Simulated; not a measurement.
CaBiAu₄: what changed settings do

The reference input for the program (plane-wave DFT with PAW):

```yaml
crystal:
  lattice:
    - [0.0, 3.99789697, 3.99789697]
    - [3.99789697, 0.0, 3.99789697]
    - [3.99789697, 3.99789697, 0.0]
  atoms:
    - { symbol: Ca, position: [0.75, 0.75, 0.75] }
    - { symbol: Bi, position: [0.0, 0.0, 0.0] }
    - { symbol: Au, position: [0.37538324, 0.87385028, 0.37538324] }
    - { symbol: Au, position: [0.37538324, 0.37538324, 0.37538324] }
    - { symbol: Au, position: [0.87385028, 0.37538324, 0.37538324] }
    - { symbol: Au, position: [0.37538324, 0.37538324, 0.87385028] }
basis:
  ecutwfc: 420
kpoints:
  mp_grid: { grid: [4, 4, 4] }
hamiltonian:
  xc: pbe
scf:
  occupations: { method: gaussian, width: 0.1 }
output:
  forces: true
  stress: true
  eigenvalues: true
```

Command:

```bash
dft run input.yaml --threads 1 --pin off --max-ram 1331MiB --backend cpu --events-out ev --progress --plain --runs-dir out
```

The run converges in 6 SCF iterations on 8 irreducible k-points: pressure 2.27 GPa, largest force 0.035 eV/Å, no gap.

The inputs are trials, many of them unsound on purpose. Their numbers show the effect of the settings and aren't properties of the material. Each trial's input is given as a difference from the reference's; energies are extrapolated to zero smearing where there is one, and pressure is positive in compression.

Trial 1:

```diff
 basis:
-  ecutwfc: 420
+  ecutwfc: "15 Ha"
```

The run converges in 6 SCF iterations on 8 irreducible k-points: energy 0.24 meV per atom above the reference, pressure 2.27 GPa, largest force 0.035 eV/Å, no gap. It warns that the cutoff lies under the recommended one, 420 eV for these potentials.

Trial 2:

```diff
 basis:
-  ecutwfc: 420
+  ecutwfc: "17 Ha"
```

The run converges in 6 SCF iterations on 8 irreducible k-points: energy 0.80 meV per atom below the reference, pressure 2.26 GPa, largest force 0.035 eV/Å, no gap.

Trial 3 (one atom moved):

```diff
 crystal:
   atoms:
-    - { symbol: Au, position: [0.37538324, 0.87385028, 0.37538324] }
+    - { symbol: Au, position: [0.4003963909, 0.8488371291, 0.4003963909] }
 basis:
-  ecutwfc: 420
+  ecutwfc: "46 Ry"
 kpoints:
-  mp_grid: { grid: [4, 4, 4] }
+  mp_grid: { kspacing: 0.81 }
 scf:
+  n_extra_bands: 2
+  mixing: { algorithm: anderson, beta: 0.081, preconditioner: none }
+  initial_density: { chi_scale: 0, normalization: atom }
+  max_iter: 88
```

The run converges in 14 SCF iterations on 6 irreducible k-points: energy 49.1 meV per atom above the reference, pressure 3.17 GPa, largest force 1.918 eV/Å, no gap.

Trial 4:

```diff
 kpoints:
-  mp_grid: { grid: [4, 4, 4] }
+  mp_grid: { grid: [1, 1, 1] }
 scf:
+  lower_state_search: "off"
```

The run converges in 8 SCF iterations on 1 irreducible k-point: energy 1.69 eV per atom above the reference, pressure 16.73 GPa, largest force 0.010 eV/Å, no gap.

Trial 5:

```diff
 basis:
+  ecutrho_ratio: 6
 kpoints:
-  mp_grid: { grid: [4, 4, 4] }
+  mp_grid: { kspacing: 0.78 }
```

The run converges in 7 SCF iterations on 3 irreducible k-points: energy 22.1 meV per atom above the reference, pressure 2.32 GPa, largest force 0.431 eV/Å, no gap.

Trial 6:

```diff
 basis:
-  ecutwfc: 420
+  ecutwfc: "23 Ry"
 hamiltonian:
+  dispersion: d3bj
 scf:
+  max_iter: 80
+  convergence: { dr2_threshold: "1e-10 eV" }
```

The run converges in 9 SCF iterations on 8 irreducible k-points: pressure -2.00 GPa, largest force 0.032 eV/Å, no gap. It warns that the cutoff lies under the recommended one, 420 eV for these potentials.

Trial 7:

```diff
 hamiltonian:
-  xc: pbe
+  xc: pbesol
 scf:
+  lower_state_search: "off"
```

The run converges in 6 SCF iterations on 8 irreducible k-points: pressure -3.06 GPa, largest force 0.039 eV/Å, no gap.

Trial 8:

```diff
 basis:
-  ecutwfc: 420
+  ecutwfc: 40
 scf:
+  lower_state_search: "off"
+  max_iter: 93
```

The run converges in 13 SCF iterations on 8 irreducible k-points: energy 843 eV per atom above the reference, pressure -4056 GPa (unreliable at so low a cutoff), largest force 16.558 eV/Å (unreliable too), no gap. It warns that the cutoff lies under the recommended one, 420 eV for these potentials.

Wall-clock times with 6 atoms in the input: PBE single point (7 runs), 1.9 to 11 s each; PBE+D3(BJ) single point, 8.3 s; PBEsol single point, 9.5 s. They ran on one thread (processor not recorded). The times give a sense of scale, and aren't a controlled comparison. The program was a development build.
